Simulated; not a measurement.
The elements of this relaxed crystal are hidden behind letters.

```
lattice vectors (Å)
   9.3114   -2.2194    0.0000
   9.3114    2.2194    0.0000
  -0.8109    0.0000    4.4153
fractional positions
X 0.8617 0.8617 0.8914
X 0.1383 0.1383 0.1086
Z 0.6751 0.6751 0.6738
Z 0.3249 0.3249 0.3262
Q 0.0000 0.0000 0.0000
```

Computed with DFT PBE, scalar-relativistic, plane waves, PAW. Settings of the last relaxation (5-atom cell): 420 eV, 8×8×8 k points, Gaussian smearing of 0.01 eV, no spin polarisation.

| Quantity | Value |
| --- | --- |
| Space group | C2/m (No. 12) |
| Conventional cell | a = 18.623 Å, b = 4.439 Å, c = 4.489 Å, β = 100.4° |
| Volume per atom | 36.50 Å³ |
| Density | 6.42 g/cm³ |
| Formation energy | −0.071 eV/atom |
| Gap on the 8×8×8 mesh of the 5-atom cell | 0.14 eV |

Energies are uncorrected and count from the elements' standard states at the same level.

Question: X is a p-block element of period 6, Z is a p-block element of period 5 and Q is a p-block element of period 3. Which elements are they?

Answer: X = Bi, Z = Te, Q = S, so the formula is Bi2Te2S. Density times volume gives a mean mass of 6.42 × 36.50/1.6605 = 141.1 u per atom, and this set has 141.0 u. Around Bi lie 1 S at 2.53 Å, 2 Te at 3.11 Å and 3 Te at 3.35–3.44 Å; Te is surrounded by 2 Bi at 3.11 Å and 3 Bi at 3.35–3.44 Å; S has 2 Bi at 2.53 Å. Other sets within the hints have nearly the same mass, so mass alone doesn't settle it; this one was computed.

Spin–orbit coupling, which can matter for Bi and Te, is left out. Kohn–Sham gaps at this level usually fall short of measured ones. The missing spin–orbit coupling can work the other way here. Symmetry constrained the relaxation, so the result can be a saddle point. Another cell of Bi2Te2S relaxed alike, in R-3m (a cell as deposited in COD), lies 224 meV/atom lower, so this cell isn't the stable form at this level.

Wall time of the runs with 5 atoms in the input, where recorded: PBE single point, 4.1 s; PBE cell relaxation (2 runs), 3.4 to 5.8 min each. They ran on one thread of AMD EPYC 9R45 (Zen 5). Launch command: `dft run input.yaml --threads 1 --pin off --max-ram 2560MiB --backend cpu --events-out ev --progress --plain --runs-dir out`. This isn't a like-for-like benchmark. The hosts were shared, and the program was a development build.
